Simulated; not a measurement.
**BaO2: the effect of exact exchange**

BaO2:

```
CELL_PARAMETERS angstrom
-1.90080 1.90080 3.38930
1.90080 -1.90080 3.38930
1.90080 1.90080 -3.38930
ATOMIC_POSITIONS crystal
Ba 0.00000 0.00000 0.00000
O 0.60930 0.60930 0.00000
O 0.39070 0.39070 0.00000
```

Alike in all runs:

| Property | Result |
| --- | --- |
| Program | unnamed code |
| Task | single point |
| Functional | HSE06 form with a typed share of exact exchange |
| Potentials or basis | built-in PAW |
| Cutoff | 420 eV (not typed: the program's choice for these potentials) |
| k mesh | 5 × 5 × 5 |
| Occupations | fermi-dirac, width 0.05 eV |
| Spin | no spin polarisation |

Task: One run gave: gap on the mesh 5.68 eV; pressure -2.5 GPa; largest force 1.40 eV/Å. Which exact exchange did it use?
A. 0.5
B. 0.3
C. 0.4
D. 0.25

Result: A.

| exact exchange | gap on the mesh (eV) | pressure (GPa) | largest force (eV/Å) |
| --- | --- | --- | --- |
| 0.25 | 4.00 | 0.1 | 0.68 |
| 0.3 | 4.33 | -0.4 | 0.83 |
| 0.4 | 5.00 | -1.5 | 1.12 |
| 0.5 | 5.68 | -2.5 | 1.40 |

Caveats: all runs use coarse meshes; odd divisions of the mesh miss points on the zone boundary, where band edges often lie, so the gap on the mesh can be too wide; spin-orbit coupling is left out, which moves the levels of the heavy elements; the PAW data sets come from PBE, with cores solved anew for the run's functional, which leaves a small shift of forces and pressure; the thresholds are loose for stress; forces of over 1 eV/Å show positions far from the minimum, so gaps and moduli don't describe the material at rest (some runs).

A k mesh can miss the band edges.

Run times: 4 timed runs behind this (inputs of 3 atoms) needed 24 to 28 s of wall time each, on 2 threads of Intel Xeon Platinum 8488C (Sapphire Rapids). Launch command: `dft run input.yaml --threads 2 --pin off --max-ram 5632MiB --backend cpu --events-out ev --progress --plain --runs-dir out`. The hosts were shared, so the times are rough. The program was a development build.
